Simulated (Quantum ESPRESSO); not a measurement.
LaN, 4 atoms in the cell. The structure is tetragonal, space group P4/nmm (No. 129). The conventional cell has a = 4.458 Å, b = 4.458 Å, c = 3.756 Å, α = 90.00°, β = 90.00°, γ = 90.00°. La (site symmetry 4mm) is surrounded by 4 N at 2.44 Å. N (site symmetry -4m2) is surrounded by 4 La at 2.44 Å. The cell comes from a database or a generator and needn't be the stable form of this composition.

* Program: Quantum ESPRESSO 7.5
* Task: dielectric tensor
* Functional: WC
* Potentials or basis: GBRV 1.5 PBE
* Cutoff: 612 eV
* Density cutoff: 4898 eV
* k mesh: 6 × 6 × 6, shifted
* Occupations: fermi-dirac, width 0.05 eV
* Spin: no spin polarisation
* Mixing beta: 0.5
* Most SCF iterations: 120
* SCF threshold: 8e-10 Ry

Potentials or basis: GBRV 1.5 PBE.

The run is started by

```bash
$ OMP_NUM_THREADS=1 pw.x -in pw.in > pw.out
$ OMP_NUM_THREADS=1 pw.x -in gamma.in > gamma.out
$ OMP_NUM_THREADS=1 pw.x -in scf2.in > scf2.out
$ OMP_NUM_THREADS=1 ph.x -in ph.in > ph.out
```

Hardware: 1 thread of Intel(R) Xeon(R) Processor @ 2.50GHz (Skylake/Cascade Lake), on a shared host.

Question: Estimate the wall time of this run.

Answer: Wall time 18 min on 1 thread of Intel(R) Xeon(R) Processor @ 2.50GHz (Skylake/Cascade Lake), on a shared host, peak memory 0.61 GiB. Counts: scf iterations 40, k pools 1, bands 24, k points 18, g dense 58099.
